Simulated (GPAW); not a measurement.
# Li3Au (Fm-3m) in GPAW: convergence with bands over the usual count

Aim: find how far bands over the usual count must go before the results for Li3Au settle, at PBEsol. This setting moves, with any that are tied to it; all else stays.

All numbers are computed with GPAW 26.7.0; they aren't measurements. Logs are shortened: lines on timing, memory, paths and dates and some standing lists are left out, and cuts for length are marked. The log counts tension as positive stress, the text compression.

## (1) The structure

It takes space group Fm-3m (No. 225, cubic). Conventional cell: a = 6.302 Å, b = 6.302 Å, c = 6.302 Å, α = 90.00°, β = 90.00°, γ = 90.00°. Au (site symmetry m-3m) is surrounded by 8 Li at 2.73 Å. Li (site symmetry m-3m) is surrounded by 8 Li at 2.73 Å. Li (site symmetry -43m) has 4 Au at 2.73 Å and 4 Li at 2.73 Å as nearest neighbours.

## (2) With bands over the usual count 0.72

File run.py:

```python
from ase import Atoms
from ase.dft.bandgap import bandgap
from ase.io import write
from ase.units import GPa
from gpaw import GPAW, PW, setup_paths

setup_paths.insert(0, '.')

atoms = Atoms(['Au', 'Li', 'Li', 'Li'],
              cell=[[0.0, 3.151, 3.151],
                    [3.151, 0.0, 3.151],
                    [3.151, 3.151, 0.0]],
              scaled_positions=[[0.0, 0.0, 0.0],
                                [0.5, 0.5, 0.5],
                                [0.75, 0.75, 0.75],
                                [0.25, 0.25, 0.25]],
              pbc=True)

calc = GPAW(mode=PW(800),
            xc='PBEsol',
            kpts={'size': (7, 7, 7), 'gamma': True},
            occupations={'name': 'fermi-dirac', 'width': 0.05},
            nbands=14,
            convergence={'density': 1e-05, 'energy': 1e-05},
            maxiter=100,
            txt='gpaw.txt')
atoms.calc = calc
energy = atoms.get_potential_energy()
forces = atoms.get_forces()
stress = atoms.get_stress()
calc.write('gs.gpw')
write('result.traj', atoms)
print(f'Energy: {energy:.6f} eV')
print('Forces (eV/A):')
print(forces.round(4))
print('Stress (GPa):', (stress / GPa).round(3))
print('Fermi level:', round(calc.get_fermi_level(), 4), 'eV')
print(f'Gap: {bandgap(calc)[0]:.4f} eV, direct: {bandgap(calc, direct=True)[0]:.4f} eV')
```

Potentials or basis: PAW data sets generated in the run's folder for this functional, pw.

Launch:

```
$ gpaw-setup -f PBEsol Au Li
$ OMP_NUM_THREADS=1 python run.py
```

gpaw.txt:

```text
__  _  _
 | _ |_)|_||  |
 |__||  | ||/\| - 26.7.0

Input parameters:
  mode=PW(ecut=800.0),
  convergence={'density': 1e-05, 'energy': 1e-05},
  kpts=MonkhorstPack(size=(7, 7, 7), gamma=True),
  maxiter=100,
  nbands=14,
  occupations=Occupations(name='fermi-dirac', width=0.05),
  xc=XC(name='PBEsol')

Diagonalizing LCAO Hamiltonian
Converting LCAO to pw mode

                     Li

                Li

            Li

       Au

Atoms  # Å, Bohr magnetons
|   | symbol |        x |        y |        z |    initial magnetic moments |
|---|--------|----------|----------|----------|-----------------------------|
| 0 |     Au | 0.000000 | 0.000000 | 0.000000 | ( 0.0000,  0.0000,  0.0000) |
| 1 |     Li | 3.151000 | 3.151000 | 3.151000 | ( 0.0000,  0.0000,  0.0000) |
| 2 |     Li | 4.726500 | 4.726500 | 4.726500 | ( 0.0000,  0.0000,  0.0000) |
| 3 |     Li | 1.575500 | 1.575500 | 1.575500 | ( 0.0000,  0.0000,  0.0000) |

Unit cell  # Å
| periodic |        x |        y |        z |  lengths |    angles |
|----------|----------|----------|----------|----------|-----------|
|      yes | 0.000000 | 3.151000 | 3.151000 | 4.456187 | 60.000000 |
|      yes | 3.151000 | 0.000000 | 3.151000 | 4.456187 | 60.000000 |
|      yes | 3.151000 | 3.151000 | 0.000000 | 4.456187 | 60.000000 |

Number of symmetries: 48
Symmetry operations  # r_c * U_cc + t_c -> r_c
|    | kind |            matrix            |
|----|------|------------------------------|
|  0 |  σ   |  1, 0, 0,  1, 0,-1,  1,-1, 0 |
|  1 |  C2  |  1, 0, 0,  1,-1, 0,  1, 0,-1 |
|  2 |  E   |  1, 0, 0,  0, 1, 0,  0, 0, 1 |
|  3 |  σ   |  1, 0, 0,  0, 0, 1,  0, 1, 0 |
|  4 |  C4  |  1, 0,-1,  1, 0, 0,  1,-1, 0 |
|  5 |  S6  |  1, 0,-1,  1,-1, 0,  1, 0, 0 |
|  6 |  σ   |  1, 0,-1,  0, 1,-1,  0, 0,-1 |
|  7 |  C3  |  1, 0,-1,  0, 0,-1,  0, 1,-1 |
|  8 |  S6  |  1,-1, 0,  1, 0, 0,  1, 0,-1 |
|  9 |  C4  |  1,-1, 0,  1, 0,-1,  1, 0, 0 |
| 10 |  C3  |  1,-1, 0,  0,-1, 1,  0,-1, 0 |
| 11 |  σ   |  1,-1, 0,  0,-1, 0,  0,-1, 1 |
| 12 |  σ   |  0, 1, 0,  1, 0, 0,  0, 0, 1 |
| 13 |  C4  |  0, 1, 0,  0, 1,-1, -1, 1, 0 |
| 14 |  C3  |  0, 1, 0,  0, 0, 1,  1, 0, 0 |
| 15 |  S6  |  0, 1, 0, -1, 1, 0,  0, 1,-1 |
| 16 |  C2  |  0, 1,-1,  1, 0,-1,  0, 0,-1 |
| 17 |  σ   |  0, 1,-1,  0, 1, 0, -1, 1, 0 |
| 18 |  S4  |  0, 1,-1,  0, 0,-1,  1, 0,-1 |
| 19 |  C4  |  0, 1,-1, -1, 1, 0,  0, 1, 0 |
| 20 |  C3  |  0, 0, 1,  1, 0, 0,  0, 1, 0 |
| 21 |  σ   |  0, 0, 1,  0, 1, 0,  1, 0, 0 |
| 22 |  S6  |  0, 0, 1,  0,-1, 1, -1, 0, 1 |
| 23 |  C4  |  0, 0, 1, -1, 0, 1,  0,-1, 1 |
| 24 |  S4  |  0, 0,-1,  1, 0,-1,  0, 1,-1 |
| 25 |  C3  |  0, 0,-1,  0, 1,-1,  1, 0,-1 |
| 26 |  C2  |  0, 0,-1,  0,-1, 0, -1, 0, 0 |
| 27 |  S6  |  0, 0,-1, -1, 0, 0,  0,-1, 0 |
| 28 |  S4  |  0,-1, 1,  1,-1, 0,  0,-1, 0 |
| 29 |  C4  |  0,-1, 1,  0, 0, 1, -1, 0, 1 |
| 30 |  C2  |  0,-1, 1,  0,-1, 0,  1,-1, 0 |
| 31 |  σ   |  0,-1, 1, -1, 0, 1,  0, 0, 1 |
| 32 |  C3  |  0,-1, 0,  1,-1, 0,  0,-1, 1 |
| 33 |  S6  |  0,-1, 0,  0, 0,-1, -1, 0, 0 |
| 34 |  S4  |  0,-1, 0,  0,-1, 1,  1,-1, 0 |
| 35 |  C2  |  0,-1, 0, -1, 0, 0,  0, 0,-1 |
| 36 |  C2  | -1, 1, 0,  0, 1, 0,  0, 1,-1 |
| 37 |  S6  | -1, 1, 0,  0, 1,-1,  0, 1, 0 |
| 38 |  S4  | -1, 1, 0, -1, 0, 1, -1, 0, 0 |
| 39 |  C3  | -1, 1, 0, -1, 0, 0, -1, 0, 1 |
| 40 |  S6  | -1, 0, 1,  0, 0, 1,  0,-1, 1 |
| 41 |  C2  | -1, 0, 1,  0,-1, 1,  0, 0, 1 |
| 42 |  C3  | -1, 0, 1, -1, 1, 0, -1, 0, 0 |
| 43 |  S4  | -1, 0, 1, -1, 0, 0, -1, 1, 0 |
| 44 |  C2  | -1, 0, 0,  0, 0,-1,  0,-1, 0 |
| 45 |  i   | -1, 0, 0,  0,-1, 0,  0, 0,-1 |
| 46 |  σ   | -1, 0, 0, -1, 1, 0, -1, 0, 1 |
| 47 |  C2  | -1, 0, 0, -1, 0, 1, -1, 1, 0 |

BZ-sampling:
  Number of BZ points: 343
  Number of IBZ points: 20

  Monkhorst-Pack size: [7, 7, 7]
  Monkhorst-Pack shift: [0, 0, 0]

K-points  # in reciprocal-cell coordinates
|     |                                coordinates |     weight |
|-----|--------------------------------------------|------------|
|   0 | (  0.00000000,   0.00000000,   0.00000000) | 0.00291545 |
|   1 | (  0.14285714,   0.14285714,   0.00000000) | 0.01749271 |
|   2 | (  0.14285714,   0.14285714,   0.14285714) | 0.02332362 |
|   3 | (  0.28571429,   0.14285714,   0.14285714) | 0.03498542 |
|   4 | (  0.28571429,   0.28571429,   0.00000000) | 0.01749271 |
|   5 | (  0.28571429,   0.28571429,   0.14285714) | 0.06997085 |
|   6 | (  0.28571429,   0.28571429,   0.28571429) | 0.02332362 |
|   7 | (  0.42857143,  -0.28571429,  -0.28571429) | 0.03498542 |
|   8 | (  0.42857143,   0.28571429,  -0.42857143) | 0.13994169 |
|   9 | (  0.42857143,   0.28571429,  -0.28571429) | 0.06997085 |
| ... |                                            |            |
|  19 | (  0.42857143,   0.42857143,   0.42857143) | 0.02332362 |

Plane wave coefficients: 3242
Cutoff: 800.0 eV

Spin-components: 1 (collinear spins)
Bands:           14
Projectors:      21
Spin-degeneracy: 2
Datatype:        complex128

Parallelization:
  kpt:    1
  domain: 1
  band:   1

Density:
  Valence electrons: 14.0
  Components: 1
  Grid points: [30 30 30]
  Charge: 0.0  # |e|

Potential:
  Grid points: [30 30 30]

species:
  Au:
    name:    Gold
    Z:       79.0
    valence: 11
    core:    68
    charge:  0.0  # [|e|]
    compensation charges:
      type: gauss
      rc: 0.42  # [Å]
      lmax: 2
    cutoffs:
      filter: 2.33  # [Å]
      core: 2.81  # [Å]
    projectors
    | kind |    occ | energy [eV] | rcut [Å] |
    |------|--------|-------------|----------|
    |   6s |  1.000 |      -5.766 |    1.323 |
    |   6p |  0.000 |      -0.708 |    1.323 |
    |   5d | 10.000 |      -6.915 |    1.323 |
    |    s |        |      21.446 |    1.323 |
    |    p |        |      26.504 |    1.323 |
    |    d |        |      20.296 |    1.323 |

    Using partial waves for Au as LCAO basis

  Li:
    name:    Lithium
    Z:       3.0
    valence: 1
    core:    2
    charge:  0.0  # [|e|]
    compensation charges:
      type: gauss
      rc: 0.33  # [Å]
      lmax: 2
    cutoffs:
      filter: 1.91  # [Å]
      core: 2.55  # [Å]
    projectors
    | kind |    occ | energy [eV] | rcut [Å] |
    |------|--------|-------------|----------|
    |   2s |  1.000 |      -2.822 |    1.058 |
    |   2p |  0.000 |      -1.056 |    1.058 |
    |    s |        |      24.389 |    1.058 |
    |    p |        |      26.155 |    1.058 |
    |    d |        |       0.000 |    1.058 |

    Using partial waves for Li as LCAO basis

Reference energy: -517058.763342  # eV

eigensolver:
  PPCG
  Converge bands: occupied
  niter=2

density mixing:
  MSR1-Mixer
  Pratt-step length: 0.05
  Maximum mixing coefficient: 0.75
  Old densities: 10
  SVD Regularization: 0.005
  Good broyden scale: 1.0
  Trust region scale: 1.0
  Backstep threshold: 4.0
  History deletion threshold: 6.0
  Fourier metric: weight=20.0, sigma=0.015

occupation numbers:
  Fermi-Dirac:
    width: 0.0500  # eV

poisson solver:
  ecut: 6400.0  # eV

xc functional:
  name: PBEsol with 2 nearest neighbor stencil

convergence criteria:
- Maximum integral of absolute [dens]ity change: 1e-05 electrons / valence electron
- Maximum [total energy] change in last 3 cyles: 1e-05 eV / valence electron
- Maximum integral of absolute [eigenst]ate change: 4e-08 eV^2 / valence electron
maximum number of iterations: 100

SCF iterations
|iter     | |      energy | eigst |  dens |
|---------|-|-------------|-------|-------|
|iter:   1| |  -13.607209 | +0.13 |       |
|iter:   2| |  -12.689635 | -1.48 | -0.69 |
|iter:   3| |  -11.308072 | -0.65 | -0.80 |
|iter:   4| |  -11.254486 | -2.04 | -1.43 |
|iter:   5| |  -11.246841 | -2.68 | -1.81 |
|iter:   6| |  -11.246766 | -3.95 | -2.45 |
|iter:   7| |  -11.246781c| -4.44 | -2.91 |
|iter:   8| |  -11.246780c| -6.35 | -3.76 |
|iter:   9| |  -11.246780c| -6.97 | -4.01 |
|iter:  10| |  -11.246780c| -7.58c| -4.82 |
|iter:  11| |  -11.246780c| -8.24c| -5.52c|

Converged in 11 steps
Energy contributions relative to reference atoms: (reference = -517058.763342)

Energy contributions:
  Kinetic:         -11.591406
  Coulomb:           9.787643
  Zero:              0.205034
  External:          0.000000
  Xc:               -9.640535
  Entropy:          -0.015032
  Spinorbit:         0.000000
  ----------------------------
  Free energy:     -11.254296
  Extrapolated:    -11.246780

dipole moment: (-22.000022, -22.000022, -22.000022)  # |e|*Ang

Fermi level: 3.383
Eigenvalues  # (at kpt = [0.000, 0.000, 0.000])
| band index |      eig [eV] | occ [0-2] |
|------------|---------------|-----------|
|          0 |        -2.570 |     2.000 |
|          1 |        -1.086 |     2.000 |
|          2 |        -1.086 |     2.000 |
|          3 |        -1.086 |     2.000 |
|          4 |        -0.729 |     2.000 |
|          5 |        -0.729 |     2.000 |
|          6 |         7.381 |     0.000 |
|          7 |         7.381 |     0.000 |
|          8 |         7.381 |     0.000 |
|          9 |         9.204 |     0.000 |
|         10 |         9.204 |     0.000 |
|         11 |         9.204 |     0.000 |
|         12 |        10.140 |     0.000 |
|         13 |        10.140 |     0.000 |

No gap
No difference between direct/indirect transitions

Forces  # eV/Ang
|        x |        y |       z |
|----------|----------|---------|
| -0.00000 |  0.00000 | 0.00000 |  # Au   0
| -0.00000 | -0.00000 | 0.00000 |  # Li   1
|  0.00000 |  0.00000 | 0.00000 |  # Li   2
|  0.00000 | -0.00000 | 0.00000 |  # Li   3

Stress tensor  # eV/Ang^3
|        x |        y |        z |
|----------|----------|----------|
| 0.008151 | 0.000000 | 0.000000 |
| 0.000000 | 0.008151 | 0.000000 |
| 0.000000 | 0.000000 | 0.008151 |

# Writing to gs.gpw (mode='')
```

Run time: 22 s. Hardware: 1 thread of Arm Neoverse V2, shared host; peak memory 0.19 GiB.

Results:

```yaml
Free_energy: -11.2543 eV
Pressure: -1.3 GPa
Band_gap_on_the_k_mesh: none (metal or under the smearing width)
```

## (3) With bands over the usual count 0.8

Edit run.py of step 2 so:

```diff
@@ -22,3 +22,3 @@
             occupations={'name': 'fermi-dirac', 'width': 0.05},
-            nbands=14,
+            nbands=15,
             convergence={'density': 1e-05, 'energy': 1e-05},
```

Potentials or basis: PAW data sets generated in the run's folder for this functional, pw.

Launch:

```
$ gpaw-setup -f PBEsol Au Li
$ OMP_NUM_THREADS=1 python run.py
```

Wall time 23 s (1 thread of Arm Neoverse V2, shared host); peak memory 0.19 GiB.

It converged, with:

* Free energy: -11.2543 eV
* Pressure: -1.3 GPa
* Band gap on the k mesh: none (metal or under the smearing width)

## (4) With bands over the usual count 0.9

Edit run.py of step 3 so:

```diff
@@ -22,3 +22,3 @@
             occupations={'name': 'fermi-dirac', 'width': 0.05},
-            nbands=15,
+            nbands=17,
             convergence={'density': 1e-05, 'energy': 1e-05},
```

Launch:

```
$ gpaw-setup -f PBEsol Au Li
$ OMP_NUM_THREADS=1 python run.py
```

Run time: 25 s. Hardware: 1 thread of Arm Neoverse V2, shared host; peak memory 0.19 GiB.

The run converged. Its results:

```
Free energy            : -11.2543 eV
Pressure               : -1.3 GPa
Band gap on the k mesh : none (metal or under the smearing width)
```

## (5) With bands over the usual count 1

Edit run.py of step 4 so:

```diff
@@ -22,3 +22,3 @@
             occupations={'name': 'fermi-dirac', 'width': 0.05},
-            nbands=17,
+            nbands=19,
             convergence={'density': 1e-05, 'energy': 1e-05},
```

Launch:

```
$ gpaw-setup -f PBEsol Au Li
$ OMP_NUM_THREADS=1 python run.py
```

It took 27 s on 1 thread of Arm Neoverse V2, shared host; peak memory 0.2 GiB.

The run converged. Its results:

```
Free energy            : -11.2543 eV
Pressure               : -1.3 GPa
Band gap on the k mesh : none (metal or under the smearing width)
```

## (6) With bands over the usual count 1.3

Edit run.py of step 5 so:

```diff
@@ -22,3 +22,3 @@
             occupations={'name': 'fermi-dirac', 'width': 0.05},
-            nbands=19,
+            nbands=24,
             convergence={'density': 1e-05, 'energy': 1e-05},
```

Potentials or basis: PAW data sets generated in the run's folder for this functional, pw.

Launch:

```
$ gpaw-setup -f PBEsol Au Li
$ OMP_NUM_THREADS=1 python run.py
```

Run time: 33 s. Hardware: 1 thread of Arm Neoverse V2, shared host; peak memory 0.2 GiB.

It converged, with:

| Property | Result |
| --- | --- |
| Free energy | -11.2543 eV |
| Pressure | -1.3 GPa |
| Band gap on the k mesh | none (metal or under the smearing width) |

## (7) With bands over the usual count 1.7

Edit run.py of step 6 so:

```diff
@@ -22,3 +22,3 @@
             occupations={'name': 'fermi-dirac', 'width': 0.05},
-            nbands=24,
+            nbands=32,
             convergence={'density': 1e-05, 'energy': 1e-05},
```

Launch:

```
$ gpaw-setup -f PBEsol Au Li
$ OMP_NUM_THREADS=1 python run.py
```

Wall time 43 s (1 thread of Arm Neoverse V2, shared host); peak memory 0.21 GiB.

Results (log left out):

```yaml
Free_energy: -11.2543 eV
Pressure: -1.3 GPa
Band_gap_on_the_k_mesh: none (metal or under the smearing width)
```

## (8) With bands over the usual count 2.5

Edit run.py of step 7 so:

```diff
@@ -22,3 +22,3 @@
             occupations={'name': 'fermi-dirac', 'width': 0.05},
-            nbands=32,
+            nbands=46,
             convergence={'density': 1e-05, 'energy': 1e-05},
```

Launch:

```
$ gpaw-setup -f PBEsol Au Li
$ OMP_NUM_THREADS=1 python run.py
```

It took 58 s on 1 thread of Arm Neoverse V2, shared host; peak memory 0.23 GiB.

Results (log left out):

| Property | Result |
| --- | --- |
| Free energy | -11.2543 eV |
| Pressure | -1.3 GPa |
| Band gap on the k mesh | none (metal or under the smearing width) |

## (9) Result

| bands over the usual count | energy less the tightest run, at zero smearing (meV/atom) | SCF cycles | CPU time (s) | peak memory (GiB) |
| --- | --- | --- | --- | --- |
| 0.72 | 0.00 | 11 | 22 | 0.19 |
| 0.8 | 0.00 | 11 | 23 | 0.19 |
| 0.9 | 0.00 | 11 | 25 | 0.19 |
| 1 | 0.00 | 11 | 27 | 0.2 |
| 1.3 | 0.00 | 11 | 33 | 0.2 |
| 1.7 | 0.00 | 11 | 43 | 0.21 |
| 2.5 | 0.00 | 11 | 58 | 0.23 |

Against the tightest run, the energy stays within 1 meV/atom from 0.72 on. The tightest run that finished is the yardstick and may itself not be fully converged.

Caveats: with these Cu and Au data sets, volumes or pressures lay over 1.5 % or 2 GPa off other programs in two to four cells of ten.
